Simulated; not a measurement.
**TiAu: the effect of functional**

The system is TiAu.

```
CELL_PARAMETERS angstrom
3.02578 0.00000 0.00000
-1.51289 2.62040 0.00000
0.00000 0.00000 4.61395
ATOMIC_POSITIONS crystal
Au 0.33333 0.66667 0.50000
Ti 0.00000 0.00000 0.00000
```

Measurements of this composition are mostly on another form, of space group No. 51.

The cell isn't the ideal one: volume scaled by 1.04.

Alike in all runs:

```yaml
Program: an electronic-structure code
Task: single point
Potentials_or_basis: all-electron LAPW, scalar-relativistic
Cutoff: 231 eV (chosen from the basis error)
Basis_error_allowed: 0.001 eV/atom
k_mesh: 10 × 10 × 6
Occupations: fermi-dirac, width 0.05 eV
Spin: no spin polarisation
```

```tsv
functional	pressure (GPa)
LDA	?
PBEsol	-11.3
r2SCAN	-7.9
```

Question: What does the run with functional LDA give?

Answer: Pressure -15.1 GPa.

Wall times with 2 atoms in the input: LDA single point, 32 s; PBEsol single point, 38 s; r2SCAN single point, 38 s. They ran on one thread of Arm Neoverse V2. Each time covers all that its run computed. The hosts were shared, so the times are rough. The program was a development build.
